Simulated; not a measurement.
# W3N4: enthalpy against pressure

W3N4, Pm-3m, a = 4.180 Å. The structure is a COD entry; whether it is the stable form wasn't checked. The program: PBEsol, PAW, 420 eV, Γ-centred 8×8×8 mesh on 7 atoms, Gaussian smearing 0.10 eV; no spin polarisation. Cell and atoms are relaxed at each pressure, and no other structure is tried, so the rows at high pressure may lie past a change of phase. y is the enthalpy over the state at zero pressure; there V0 = 10.433 Å³/atom. The pressures are the targets, met within 0.06 GPa.

| P (GPa) | y (eV/atom) |
| --- | --- |
| -3.0 | ? |
| 0.0 | 0.0000 |
| 3.0 | 0.1945 |
| 8.0 | 0.5155 |
| 15.0 | 0.9583 |
| 30.0 | 1.8843 |

Q: Fit y = c1 P + c2 P² + c3 P³ to the other rows, say what c1 and c2 mean, and predict the missing value.

A: Least squares on the rows shown. y = 0.065095 P − 8.4891×10⁻⁵ P² + 2.9065×10⁻⁷ P³. Since dH/dP = V, c1 is V0: 0.065095 eV/GPa × 160.2 = 10.428 Å³ against 10.433; c2 = −V0/(2B0) gives B0 = 383 GPa, where a Birch–Murnaghan fit to the volumes of the same runs (not shown) gives 374 GPa. At P = -3.0 the fit asked for gives -0.1961 eV/atom. The run gave -0.1961 eV/atom, the same to the digits shown.

Spin–orbit coupling is left out, which can shift energies with elements as heavy as these.

Run times: 6 of the runs behind this (inputs of 7 atoms) needed 9.3 to 24 s of wall time each (median 12 s), on 2 threads of Arm Neoverse V1 or Intel Xeon Platinum 8375C (Ice Lake). For example: PBEsol cell relaxation, 14 s. The hosts were shared, so the times are rough. The program was a development build.
